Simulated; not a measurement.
Runs of the program on Pa. Symmetry: I4/mmm, No. 139, tetragonal system. The conventional cell has a = 3.925 Å, b = 3.925 Å, c = 3.238 Å, α = 90.00°, β = 90.00°, γ = 90.00°. Around Pa (site symmetry 4/mmm) lie 10 Pa at 3.21 to 3.24 Å.

```tsv
task	level	potentials or basis	spin	U	cell	k mesh	cutoff (eV)	smearing	start of the occupations	double counting	hubbard projectors	basis error allowed	gap on the mesh (eV)	pressure (GPa)
relaxation of cell and atoms	RPBE+U	all-electron PAW datasets made for the crystal	off	Pa f U = 7 eV	relaxed	11 × 11 × 11	-	gaussian 0.05 eV	auto	fll	augmentation-sphere	-	none	0.0
band structure	Slater exchange only	all-electron LAPW, relativistic spinors	non-collinear, random start, SOC	-	as given	8 × 8 × 8	238	gaussian 0.05 eV	-	-	-	0.001 eV/atom	-	(a)
density of states	RPBE-LYP	all-electron PAW datasets made for the crystal	off	-	as given	11 × 11 × 11	300	cold 0.025 eV	-	-	-	-	none	9.5
projected density of states	BLYP+D3(BJ)+ATM	all-electron LAPW, relativistic spinors	SOC, no magnetisation	-	as given	8 × 8 × 8	239	fermi-dirac 0.025 eV	-	-	-	0.001 eV/atom	-	-2.1
```

Task: Fill in the values left out.

Result: (a) 1.1.

Caveats: an open f shell can end in a state above the lowest; spin-orbit coupling is left out, which moves the levels of the heavy elements (some runs); the k mesh is thin for a metal, which can move the energy by tens of meV per atom (some runs); the electronic state changed during the relaxation (some runs); U without spin polarisation on a metal has little footing (some runs).

A k mesh can miss the band edges, and rows without SOC leave out spin-orbit coupling on Pa.

A gap of «none» marks a metal or a gap under the smearing width.

The runs don't all hold the same shells in valence.

Runs at the PBE level aren't shown here.

Time and hardware: 4 timed runs behind this took 6.7 s to 5 min of wall time each, on 2 threads of Arm Neoverse V1 or Intel Xeon Platinum 8488C (Sapphire Rapids). Of these: RPBE+U cell relaxation, 45 s. Launch command: `dft run input.yaml --threads 2 --pin off --max-ram 5120MiB --backend cpu --events-out ev --progress --plain --runs-dir out`. The hosts were shared, so the times are rough. The program was a development build.
